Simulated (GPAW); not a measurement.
Set up this calculation in GPAW 26.7.0, as an ASE script.

* Task: relaxation of cell and atoms
* Functional: PBEsol
* Potentials or basis: PAW data sets generated in the run's folder for this functional
* Cutoff: 600 eV
* Basis: pw
* k mesh: 7 × 7 × 4
* Occupations: fermi-dirac, width 0.05 eV
* Spin: no spin polarisation
* Maxiter: 150
* Optimizer: BFGS
* Fmax: 0.02 eV/Å
* Max steps: 60
* Convergence: density=1e-05 forces=0.0001

Ge:

```
Ge
1.0
     3.99759    0.00000    0.00000
    -1.99879    3.46201    0.00000
     0.00000    0.00000    6.59938
Ge
4
Cartesian
  0.0000 2.3080 6.1843
  1.9988 1.1540 2.8846
  0.0000 2.3080 3.7148
  1.9988 1.1540 0.4151
```

This isn't the form of Ge at room conditions, which is diamond.

These files were run (other wordings do the same):

run.py

```python
from ase import Atoms
from ase.filters import FrechetCellFilter
from ase.io import write
from ase.optimize import BFGS
from gpaw import GPAW, PW, setup_paths

setup_paths.insert(0, '.')

atoms = Atoms(['Ge', 'Ge', 'Ge', 'Ge'],
              cell=[[3.9975858431, 0.0, 0.0],
                    [-1.9987929216, 3.462010894, 0.0],
                    [0.0, 0.0, 6.59937795]],
              scaled_positions=[[0.3333333333, 0.6666666667, 0.93709875],
                                [0.6666666667, 0.3333333333, 0.43709875],
                                [0.3333333333, 0.6666666667, 0.56290125],
                                [0.6666666667, 0.3333333333, 0.06290125]],
              pbc=True)

calc = GPAW(mode=PW(600),
            xc='PBEsol',
            kpts={'size': (7, 7, 4), 'gamma': True},
            occupations={'name': 'fermi-dirac', 'width': 0.05},
            nbands=18,
            convergence={'density': 1e-05, 'forces': 0.0001},
            maxiter=150,
            txt='gpaw.txt')
atoms.calc = calc
opt = BFGS(FrechetCellFilter(atoms), trajectory='relax.traj', logfile='-')
done = opt.run(fmax=0.02, steps=60)
calc.write('gs.gpw')
write('result.traj', atoms)
print('Converged:', done)
print('Cell:', atoms.cell.cellpar().round(4))
print('Volume:', round(atoms.get_volume(), 4))
print(atoms.get_scaled_positions().round(5))
```

Potentials or basis: PAW data sets generated in the run's folder for this functional, pw.

Command:

```console
$ gpaw-setup -f PBEsol Ge
$ OMP_NUM_THREADS=1 python run.py
```

It gave:

- Relaxed volume: 22.93 Å³/atom
- Relaxed cell: a = 4.006 Å, b = 4.006 Å, c = 6.598 Å, α = 90.00°, β = 90.00°, γ = 120.00°
- Space group after relaxing (to 0.05 Å): P6_3/mmc (No. 194)
- Energy gained by relaxing: 0.2 meV/atom
- Ionic steps: 4
- Pressure after relaxing: 0.0 GPa
- Largest force after relaxing: 0.019 eV/Å
- Band gap on the k mesh: 0.07 eV, indirect (least direct gap 0.15 eV)

Caveat: the real-space grid changes only in steps as the cell moves; an odd mesh through Γ misses points on the zone boundary, where band edges often lie.

Wall time 86 s on 1 thread of Arm Neoverse V1 (shared host), peak memory 0.23 GiB.
